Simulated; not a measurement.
## Ta2CS2: input, output and frames of a trajectory

The calculation used DFT PBE+D3(BJ), scalar-relativistic, plane waves, PAW. Cutoff 420 eV, shifted (0.0, 0.0, 0.5 steps) 3×3×2 k-points, Fermi–Dirac smearing of 0.05 eV. The mesh is coarse. Spin–orbit coupling is left out, which can shift energies with elements as heavy as these. No spin polarisation.

20 atoms, starting at 1.05 times the perfect crystal's volume (space group P-3m1); Langevin thermostat at 500 K (friction 0.02 fs⁻¹), fixed cell; 75 steps of 2 fs. The run is short and not equilibrated.

Self-consistency was reached.

It took 9.4 min on 4 threads of Arm Neoverse V1 (shared host), peak memory 1.1 GiB.

Command:
```bash
dft run input.yaml --threads 4 --pin off --max-ram 9216MiB --backend cpu --events-out ev --progress --plain --runs-dir out
```

Input:
```yaml
crystal:
  lattice:
    - [3.306817977, -5.7275767476, 0.0]
    - [3.3068179771, 5.7275767475, 0.0]
    - [0.0, 0.0, 8.5884684861]
  atoms:
    - { symbol: Ta, position: [0.5296614514, 0.2852566165, 0.8548035127] }
    - { symbol: Ta, position: [0.1435212434, 0.3432854863, 0.8670151814] }
    - { symbol: Ta, position: [0.6541829462, 0.7817818021, 0.8308771699] }
    - { symbol: Ta, position: [0.1050895159, 0.8027164953, 0.8797454856] }
    - { symbol: Ta, position: [0.2961648449, 0.2015321705, 0.1171207799] }
    - { symbol: Ta, position: [0.7644454379, 0.1198598515, 0.1082828696] }
    - { symbol: Ta, position: [0.3085240833, 0.6562445346, 0.1282270987] }
    - { symbol: Ta, position: [0.8251419804, 0.6859278006, 0.1347457517] }
    - { symbol: C, position: [-0.0204917716, 0.500268858, 0.0071376217] }
    - { symbol: C, position: [0.438597126, 0.4882763379, -0.0136896095] }
    - { symbol: C, position: [-0.0632990066, -0.0242652194, -0.0078301633] }
    - { symbol: C, position: [0.4390801762, -0.0033727835, 0.0188012642] }
    - { symbol: S, position: [0.2746615817, 0.0908089795, 0.6673218617] }
    - { symbol: S, position: [0.7505279774, 0.13598625, 0.7080462069] }
    - { symbol: S, position: [0.35530872, 0.6203956391, 0.6159575435] }
    - { symbol: S, position: [0.8048925685, 0.5941446229, 0.6451249624] }
    - { symbol: S, position: [0.6429974989, 0.3611748194, 0.2989221287] }
    - { symbol: S, position: [0.0598257922, 0.3396947998, 0.3126559138] }
    - { symbol: S, position: [0.6155747079, 0.8223538568, 0.316906829] }
    - { symbol: S, position: [0.1631172411, 0.8432110194, 0.3486814213] }
basis:
  ecutwfc: 420
kpoints:
  mp_grid: { grid: [3, 3, 2], shift: [0.0, 0.0, 0.5] }
hamiltonian:
  xc: pbe
  dispersion: d3bj
scf:
  occupations: { method: fermi_dirac, width: 0.05 }
  lower_state_search: "off"
  convergence: { dr2_threshold: 1.0e-07 }
output:
  forces: true
  stress: true
md:
  timestep: 2.0
  n_steps: 75
  ensemble: nvt_langevin
  temperature: 500.0
  initial_velocities: maxwell_boltzmann
  seed: 34076
  friction: 0.02
```

Output (its end):
```
...
Internal energy: -87702.914669 eV  (E = F + TS)
E sigma→0 (E₀):  -87702.931169 eV
Entropy (-TS):   -0.032999 eV (-1.650 meV/atom)
Fermi energy:    12.559551 eV
--- Per-component energies (eV) ---
  E_band       = -1263.442471
  E_kinetic    = 4139.583468
  E_local      = -11978.268330  (includes V_loc(G=0)·N_el)
  E_nonlocal   = 448.816576
  E_hartree    = 4837.858398
  E_xc         = -2723.343715
  E_vxc        = -2578.887642  (∫ρ·V_xc dr)
  E_paw        = -72371.548160  (= ΣΔE_a)
  E_vpaw       = -970.397600  (= ΣTr[D̂ρ^β])
  E_aug_tail   = 0.001220  (compensation charges beyond the density's cutoff)
  E_ewald      = -10047.797081
  E_disp       = -8.217044  (pairwise vdW)
  E_smearing   = -0.032999  (= −TS)
  E_closure    = -0.000000  (closes the sum)
  Σ components = -87702.947668   (vs F -87702.947668, Δ=0.00e0)
--- Forces (eV/Å), atoms counted from 1 ---
  atom   1  Ta    -1.50947398     1.58969756     1.75555106
  atom   2  Ta     0.53778736    -1.08795348     1.88502089
  atom   3  Ta    -0.34413333    -3.08259197    -0.17529123
  atom   4  Ta     0.24352444    -1.07169285     0.83224006
  atom   5  Ta    -0.18935850    -0.22460006    -2.63816110
  atom   6  Ta     1.92522440    -0.84097736     1.18399416
  atom   7  Ta    -0.54771085     0.52841696    -2.42139674
  atom   8  Ta     1.32319568     0.98456767    -0.77686158
  atom   9  C      0.73069275     0.34833291    -0.18571529
  atom  10  C      1.69341444     0.83557504    -0.08729405
  atom  11  C     -1.21101524    -0.49105576     1.00737160
  atom  12  C     -2.49705208     3.24141060    -0.26910672
  atom  13  S      0.00643439    -0.83168464     0.04236889
  atom  14  S     -0.79316618    -0.40349325    -0.16368769
  atom  15  S      1.31648710     2.13198690    -1.30539523
  atom  16  S      0.26648696     0.10304021    -0.29453527
  atom  17  S     -0.28590055    -0.37629159     0.54327336
  atom  18  S     -0.13086567    -0.61942804     0.25646197
  atom  19  S     -0.37845980    -0.58845717     0.25091026
  atom  20  S     -0.15611120    -0.14484254     0.56012256
  max |Σ_I F_I| component: 1.30e-4 eV/Å
--- Stress (GPa, compression-positive) ---
       -2.493111      -0.010729      -0.320494
       -0.010729      -3.917391      -1.290384
       -0.320494      -1.290384      -2.292955
  P = ⅓ Tr σ = -2.9012 GPa (-29.012 kbar)
--- MD trajectory: 75 steps, t = 0.0 → 150.0 fs ---
  final state: T = 480.1 K   F+E_penalty+E_count = -87702.94766823 eV   E_kin = 1.241235 eV
```

Frames along the run (Å, eV/Å; dE is the potential energy from the first frame):

```xyz
20
Lattice="3.307 -5.728 0.000 3.307 5.728 0.000 0.000 0.000 8.588" Properties=species:S:1:pos:R:3:forces:R:3 pbc="T T T" time_fs=0.00 dE_eV=0.0000 T_K=475
Ta    2.695   -1.400    7.341    4.062   -5.190   -1.327
Ta    1.610    1.144    7.446   -4.423    2.478   -5.129
Ta    4.748    0.731    7.136   -1.544    1.107   -1.354
Ta    3.002    3.996    7.556    1.710    0.032   -2.885
Ta    1.646   -0.542    1.006   -4.111   -1.751    6.429
Ta    2.924   -3.692    0.930    3.043    1.243    2.145
Ta    3.190    1.992    1.101    0.125    1.824    1.866
Ta    4.997   -0.797    1.157   -1.676   -0.455    2.470
C     1.587    2.983    0.061   -2.296   -0.065   -0.633
C     3.065    0.285   -0.118    4.891   -0.423    1.042
C    -0.290    0.224   -0.067    2.664   -0.258   -0.954
C     1.441   -2.534    0.161   -1.647    0.346   -1.966
S     1.209   -1.053    5.731   -1.099    1.635   -1.083
S     2.932   -3.520    6.081    1.378   -0.711   -1.437
S     3.226    1.518    5.290   -0.772    0.997    2.734
S     4.626   -1.207    5.541    0.515    1.071    2.639
S     3.321   -1.614    2.567   -1.740   -0.193    0.672
S     1.321    1.603    2.685    0.641   -2.416   -0.303
S     4.755    1.184    2.722    0.850   -0.589   -0.148
S     3.328    3.895    2.995   -0.570    1.319   -2.779
20
Lattice="3.307 -5.728 0.000 3.307 5.728 0.000 0.000 0.000 8.588" Properties=species:S:1:pos:R:3:forces:R:3 pbc="T T T" time_fs=16.00 dE_eV=-3.2361 T_K=1529
Ta    2.708   -1.459    7.369    3.876   -3.264   -2.193
Ta    1.571    1.138    7.379   -0.474    0.241   -2.615
Ta    4.709    0.727    7.136   -0.003    2.259   -1.562
Ta    3.005    3.982    7.562    1.105   -0.639   -3.623
Ta    1.655   -0.552    0.986   -2.720   -0.860    5.188
Ta    2.977   -3.694    0.968    1.584    1.551    0.760
Ta    3.214    2.009    1.122   -0.417    1.107    0.585
Ta    4.949   -0.811    1.164   -0.538   -0.046    1.612
C     1.468    2.956   -0.066   -1.015    0.721    0.528
C     3.377    0.171    0.033   -1.738    0.582   -1.025
C    -0.160    0.243   -0.197   -0.155   -0.493    1.442
C     1.353   -2.540    0.029    0.458   -0.952    0.081
S     1.168   -0.970    5.714    0.056    1.103   -0.033
S     2.997   -3.517    6.042    0.557   -0.877   -1.295
S     3.144    1.662    5.408   -0.460    0.872    2.363
S     4.631   -1.101    5.568    0.226    0.667    2.029
S     3.268   -1.662    2.627   -1.241    0.017    0.073
S     1.406    1.542    2.644   -0.023   -2.218    0.201
S     4.736    1.218    2.788    1.031   -0.579   -0.730
S     3.263    4.008    2.851   -0.108    0.809   -1.785
20
Lattice="3.307 -5.728 0.000 3.307 5.728 0.000 0.000 0.000 8.588" Properties=species:S:1:pos:R:3:forces:R:3 pbc="T T T" time_fs=30.00 dE_eV=-5.2059 T_K=1618
Ta    2.766   -1.558    7.374    2.113   -1.578   -1.606
Ta    1.551    1.144    7.310   -0.752   -0.747    0.114
Ta    4.664    0.764    7.127    1.640    3.419    0.995
Ta    3.011    3.966    7.535    0.505   -1.243   -2.757
Ta    1.636   -0.571    1.030   -1.189   -1.025    3.011
Ta    3.011   -3.690    0.996    0.595    0.713    0.821
Ta    3.230    2.031    1.144   -0.597    0.071    0.090
Ta    4.895   -0.823    1.172   -1.188    0.259    0.484
C     1.257    2.985   -0.103    1.684    0.643    0.011
C     3.389    0.120    0.013   -2.757    1.164   -0.822
C    -0.045    0.118   -0.083   -2.309    1.214    0.094
C     1.353   -2.694   -0.091    0.775   -0.106    0.614
S     1.109   -0.842    5.687    1.083    0.046    0.779
S     3.113   -3.551    5.968   -0.771   -0.780   -1.376
S     3.058    1.745    5.592    0.501    1.446    0.367
S     4.652   -0.978    5.695    0.067   -0.933   -0.269
S     3.151   -1.684    2.661   -0.250   -0.252   -0.038
S     1.463    1.373    2.675   -0.118   -1.158   -0.110
S     4.788    1.203    2.858    0.215   -0.345   -1.375
S     3.217    4.127    2.626    0.752   -0.807    0.972
20
Lattice="3.307 -5.728 0.000 3.307 5.728 0.000 0.000 0.000 8.588" Properties=species:S:1:pos:R:3:forces:R:3 pbc="T T T" time_fs=44.00 dE_eV=-5.7563 T_K=1301
Ta    2.818   -1.650    7.377    1.323   -0.060   -1.368
Ta    1.537    1.151    7.262   -2.702   -0.484    1.614
Ta    4.634    0.824    7.140    1.220    3.322    2.932
Ta    3.021    3.947    7.504    1.225   -0.080   -1.381
Ta    1.602   -0.595    1.093   -1.618   -0.543    0.174
Ta    3.020   -3.680    1.020    0.608    0.437    0.617
Ta    3.225    2.045    1.175   -0.609    0.020   -0.607
Ta    4.837   -0.850    1.181   -3.391    1.591   -1.371
C     1.276    3.111   -0.087    1.257   -1.207    0.002
C     3.084    0.227   -0.089    1.704   -0.234   -0.174
C    -0.236    0.154    0.034    0.223    0.217   -1.738
C     1.429   -2.743   -0.089   -0.887    0.104    0.280
S     1.133   -0.725    5.667    1.123   -0.794    0.922
S     3.182   -3.573    5.815   -1.517   -0.429   -0.473
S     3.022    1.837    5.690    1.344    2.010   -1.158
S     4.693   -0.934    5.796   -0.134   -1.469   -1.773
S     3.031   -1.729    2.667    0.833   -0.110    0.417
S     1.488    1.173    2.724    0.039    0.636   -0.111
S     4.877    1.181    2.817   -0.781   -0.236   -0.653
S     3.206    4.225    2.484    0.741   -2.691    3.850
20
Lattice="3.307 -5.728 0.000 3.307 5.728 0.000 0.000 0.000 8.588" Properties=species:S:1:pos:R:3:forces:R:3 pbc="T T T" time_fs=60.00 dE_eV=-6.8165 T_K=1231
Ta    2.885   -1.724    7.376    1.210    0.466   -1.085
Ta    1.505    1.146    7.227   -1.809    0.371    1.351
Ta    4.623    0.920    7.182    0.998    1.371    0.662
Ta    3.036    3.945    7.476    1.155    0.747   -1.489
Ta    1.560   -0.638    1.153   -0.383    0.231   -1.871
Ta    3.008   -3.657    1.033    1.314    0.557   -0.309
Ta    3.220    2.068    1.226   -0.622   -0.305   -1.214
Ta    4.769   -0.860    1.161   -1.768    1.077   -1.215
C     1.401    3.071   -0.109   -0.482   -0.889    0.614
C     3.082    0.279   -0.153    0.265   -1.383    1.079
C    -0.398    0.240   -0.107    1.966   -1.014    0.037
C     1.388   -2.712   -0.039   -0.154   -0.065   -0.334
S     1.247   -0.643    5.672    0.617   -1.588    0.519
S     3.137   -3.622    5.657   -0.993    0.113    0.838
S     3.072    2.026    5.671    0.452    0.870   -0.083
S     4.709   -0.967    5.751   -0.333    0.362   -0.315
S     2.990   -1.782    2.720    1.184    0.223    0.079
S     1.503    1.103    2.789   -0.066    0.962   -0.475
S     4.943    1.125    2.731   -1.470   -0.353    0.484
S     3.235    4.162    2.540   -1.083   -1.752    2.729
20
Lattice="3.307 -5.728 0.000 3.307 5.728 0.000 0.000 0.000 8.588" Properties=species:S:1:pos:R:3:forces:R:3 pbc="T T T" time_fs=76.00 dE_eV=-7.4539 T_K=1149
Ta    2.954   -1.775    7.354    0.830    0.073   -1.207
Ta    1.447    1.148    7.212    0.140    0.066    1.232
Ta    4.641    1.029    7.234    0.825    0.059   -0.105
Ta    3.060    3.939    7.452   -0.482    0.559   -1.716
Ta    1.499   -0.666    1.158   -0.516   -0.524   -0.675
Ta    2.995   -3.624    1.037    0.974   -0.155   -0.381
Ta    3.216    2.097    1.258   -1.061   -0.438   -1.223
Ta    4.693   -0.826    1.106    0.756   -0.528    0.063
C     1.392    2.925   -0.106    0.219    1.252    0.553
C     3.180    0.115   -0.071   -1.609    0.934   -0.208
C    -0.250    0.199   -0.296    0.116   -0.137    2.287
C     1.330   -2.701   -0.114    1.330   -0.391    0.905
S     1.333   -0.667    5.691    0.453   -1.416    0.108
S     3.058   -3.689    5.583   -0.213    0.436    1.249
S     3.152    2.208    5.667   -0.463   -0.736    0.177
S     4.689   -0.946    5.672   -0.189    0.797    0.877
S     3.000   -1.793    2.731    0.890    0.259   -0.368
S     1.502    1.145    2.824   -0.262    0.150   -1.157
S     4.898    1.078    2.715   -0.873   -0.278    0.257
S     3.219    4.011    2.793   -0.864    0.018   -0.668
20
Lattice="3.307 -5.728 0.000 3.307 5.728 0.000 0.000 0.000 8.588" Properties=species:S:1:pos:R:3:forces:R:3 pbc="T T T" time_fs=90.00 dE_eV=-7.4411 T_K=808
Ta    3.006   -1.810    7.318    0.324    0.421   -0.559
Ta    1.403    1.170    7.223    0.685   -0.015    1.180
Ta    4.664    1.115    7.275    0.502   -1.320   -0.012
Ta    3.087    3.937    7.423   -0.300    0.570   -0.061
Ta    1.457   -0.686    1.168   -0.406   -1.014    0.156
Ta    2.999   -3.609    1.020    0.885   -0.974    1.362
Ta    3.215    2.092    1.266   -1.309   -0.100   -0.813
Ta    4.658   -0.793    1.067    1.545   -0.561    0.769
C     1.360    2.963    0.010    1.306    0.566   -1.125
C     3.082    0.098   -0.004   -0.534    1.313   -1.216
C    -0.114    0.192   -0.131   -1.568   -0.283    0.473
C     1.432   -2.808   -0.142   -0.632    1.717    0.952
S     1.389   -0.796    5.721    0.202    0.079    0.216
S     2.985   -3.743    5.591    0.602    0.518    1.015
S     3.178    2.299    5.677   -0.892   -1.791    0.061
S     4.701   -0.890    5.679   -0.085    0.522    1.010
S     3.089   -1.759    2.717   -0.129    0.019   -0.160
S     1.414    1.191    2.808    0.241   -0.389   -1.089
S     4.844    1.004    2.759   -0.441    0.517   -0.348
S     3.133    3.940    2.925    0.005    0.206   -1.812
20
Lattice="3.307 -5.728 0.000 3.307 5.728 0.000 0.000 0.000 8.588" Properties=species:S:1:pos:R:3:forces:R:3 pbc="T T T" time_fs=104.00 dE_eV=-7.5227 T_K=807
Ta    3.065   -1.839    7.272   -0.138    0.890    0.575
Ta    1.380    1.217    7.229    0.840   -0.498    1.466
Ta    4.689    1.186    7.293    0.008   -1.449    0.613
Ta    3.099    3.956    7.388   -0.014    0.497    0.511
Ta    1.439   -0.698    1.187    0.174   -0.751   -0.249
Ta    3.018   -3.604    1.019    1.219   -0.517    1.523
Ta    3.213    2.078    1.291   -1.041    0.405   -0.914
Ta    4.627   -0.775    1.046    0.978   -0.216    0.550
C     1.468    3.008   -0.009   -0.228    0.115   -0.682
C     3.008    0.292   -0.041    0.232   -1.147   -0.352
C    -0.195    0.166    0.048   -0.626    0.079   -1.589
C     1.442   -2.748   -0.047   -0.966    1.594   -0.271
S     1.434   -0.863    5.746   -0.071    0.915   -0.084
S     2.955   -3.753    5.612    1.000    0.674    0.459
S     3.161    2.261    5.669   -1.020   -1.361    0.334
S     4.731   -0.823    5.687   -0.120    0.201    0.904
S     3.143   -1.736    2.715   -0.786   -0.009   -0.033
S     1.348    1.232    2.759    0.503   -0.719   -0.365
S     4.816    0.994    2.826   -0.404    0.737   -1.046
S     3.040    3.926    2.890    0.461    0.559   -1.348
20
Lattice="3.307 -5.728 0.000 3.307 5.728 0.000 0.000 0.000 8.588" Properties=species:S:1:pos:R:3:forces:R:3 pbc="T T T" time_fs=120.00 dE_eV=-7.2569 T_K=707
Ta    3.139   -1.822    7.225   -0.991    1.378    1.375
Ta    1.374    1.247    7.258    0.856   -0.772    1.322
Ta    4.718    1.265    7.296   -0.121   -0.548    1.392
Ta    3.110    3.995    7.366   -0.718    0.818   -0.107
Ta    1.410   -0.712    1.228    0.003    0.306   -1.002
Ta    3.020   -3.597    1.019   -0.138    0.840    0.428
Ta    3.182    2.070    1.312   -0.219    0.600   -2.049
Ta    4.600   -0.783    1.036    1.214    0.037    0.244
C     1.497    3.073   -0.118   -0.827   -0.413    0.656
C     3.089    0.308   -0.082   -0.861   -0.892   -0.008
C    -0.348    0.219    0.001    1.288   -0.343   -0.953
C     1.344   -2.426   -0.003    1.286   -2.849   -0.198
S     1.441   -0.846    5.775   -0.191    1.048   -0.625
S     2.966   -3.655    5.610    0.915    0.013    0.154
S     3.115    2.142    5.679   -0.803   -0.092    0.230
S     4.732   -0.768    5.732    0.211    0.251   -0.013
S     3.171   -1.700    2.711   -1.191   -0.140    0.286
S     1.357    1.288    2.696    0.097   -0.905    0.506
S     4.801    1.060    2.858   -0.329    0.492   -1.447
S     3.009    3.934    2.792    0.519    1.173   -0.192
20
Lattice="3.307 -5.728 0.000 3.307 5.728 0.000 0.000 0.000 8.588" Properties=species:S:1:pos:R:3:forces:R:3 pbc="T T T" time_fs=136.00 dE_eV=-7.4363 T_K=669
Ta    3.187   -1.793    7.201   -1.793    1.659    1.502
Ta    1.360    1.261    7.288    1.175   -1.067    1.218
Ta    4.735    1.320    7.308   -0.520   -1.110    0.847
Ta    3.118    4.043    7.347   -0.123   -0.378    0.169
Ta    1.412   -0.732    1.268    0.106   -0.242   -2.593
Ta    3.019   -3.587    1.019    0.069    0.200    0.492
Ta    3.137    2.074    1.304    0.059    0.382   -3.070
Ta    4.579   -0.799    1.044    2.068    0.868   -0.412
C     1.398    3.086   -0.097    0.909   -0.345    0.326
C     3.088    0.169   -0.107   -0.802    0.932    0.196
C    -0.256    0.259   -0.204   -0.194   -0.683    1.431
C     1.423   -2.549   -0.052   -0.172   -0.487    0.056
S     1.467   -0.767    5.736   -0.527    0.137   -0.129
S     3.044   -3.581    5.623    0.106   -0.511   -0.237
S     3.015    1.985    5.711    0.410    1.278   -0.395
S     4.747   -0.713    5.759    0.522    0.069   -0.661
S     3.142   -1.647    2.707   -1.012   -0.573    0.706
S     1.404    1.308    2.693   -0.596   -1.081    0.843
S     4.785    1.141    2.806   -0.076    0.001   -0.900
S     2.998    3.989    2.719    0.390    0.950    0.610
20
Lattice="3.307 -5.728 0.000 3.307 5.728 0.000 0.000 0.000 8.588" Properties=species:S:1:pos:R:3:forces:R:3 pbc="T T T" time_fs=150.00 dE_eV=-6.8826 T_K=480
Ta    3.210   -1.777    7.189   -1.509    1.590    1.756
Ta    1.369    1.265    7.310    0.538   -1.088    1.885
Ta    4.744    1.341    7.314   -0.344   -3.083   -0.175
Ta    3.118    4.077    7.322    0.244   -1.072    0.832
Ta    1.429   -0.756    1.272   -0.189   -0.225   -2.638
Ta    3.010   -3.573    1.032    1.925   -0.841    1.184
Ta    3.091    2.082    1.277   -0.548    0.528   -2.421
Ta    4.587   -0.797    1.056    1.323    0.985   -0.777
C     1.413    3.059   -0.050    0.731    0.348   -0.186
C     2.914    0.151   -0.052    1.693    0.836   -0.087
C    -0.193    0.249   -0.163   -1.211   -0.491    1.007
C     1.529   -2.751   -0.064   -2.497    3.241   -0.269
S     1.418   -0.687    5.723    0.006   -0.832    0.042
S     3.141   -3.568    5.620   -0.793   -0.403   -0.164
S     2.982    1.881    5.757    1.316    2.132   -1.305
S     4.775   -0.714    5.724    0.266    0.103   -0.295
S     3.098   -1.656    2.729   -0.286   -0.376    0.543
S     1.392    1.266    2.745   -0.131   -0.619    0.256
S     4.800    1.205    2.714   -0.378   -0.588    0.251
S     3.022    4.081    2.717   -0.156   -0.145    0.560
```